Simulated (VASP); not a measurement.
A run of VASP 6.6.1 is set up as follows.

File INCAR:

```
SYSTEM = Si2Ru
  PREC = Accurate
  ENCUT = 520
  EDIFF = 1E-7
  ISMEAR = 0
  SIGMA = 0.1
  LREAL = .False.
  LASPH = .True.
  NELM = 100
  ALGO = Fast
  ISIF = 2
  LWAVE = .False.
  LCHARG = .False.
  GGA = PS
  NBANDS = 18
```

KPOINTS

```
regular mesh
0
Gamma
  12 12 12
  0 0 0
```

Contents of POSCAR:

```
Si2Ru
1.0
   -0.0329305975      2.7336941962      2.8725482340
    2.7718811876     -0.0491543862      2.8887720227
    2.6804199337      2.6584567311      0.0423068677
Si Ru
2 1
Direct
    0.2461056476      0.2669025099      0.2478302140
    0.7590909283      0.7700612819      0.6988789263
   -0.0052000954     -0.0369637918      0.0532908597
```

Potentials or basis: VASP PAW PBE potentials, release 64 (Si, Ru_pv).

The run is started by

```sh
$ cat potpaw_PBE.64/Si/POTCAR potpaw_PBE.64/Ru_pv/POTCAR > POTCAR
$ mpirun -np 1 vasp_std > vasp.out
```

Problem. What does it give for the largest force?

Solution. 6.605 eV/Å.

Problem. Predict the pressure.

Solution. 21.0 GPa.

Forces in eV/Å, atoms in the order of the input:
```
Si  -0.739  0.498 -0.316
Si   3.722  3.638 -3.882
Ru  -2.983 -4.136  4.198
```

Caveat: so large a pressure means that the cell lies far from this level's equilibrium, or that cutoff or potentials fall short; the potentials were made for another functional, which shifts forces and pressure.

Time and hardware: the PBEsol single point behind this (3 atoms in its input) took 8.5 min on one MPI rank of Intel Xeon Platinum 8488C (Sapphire Rapids). The host was shared with other jobs.
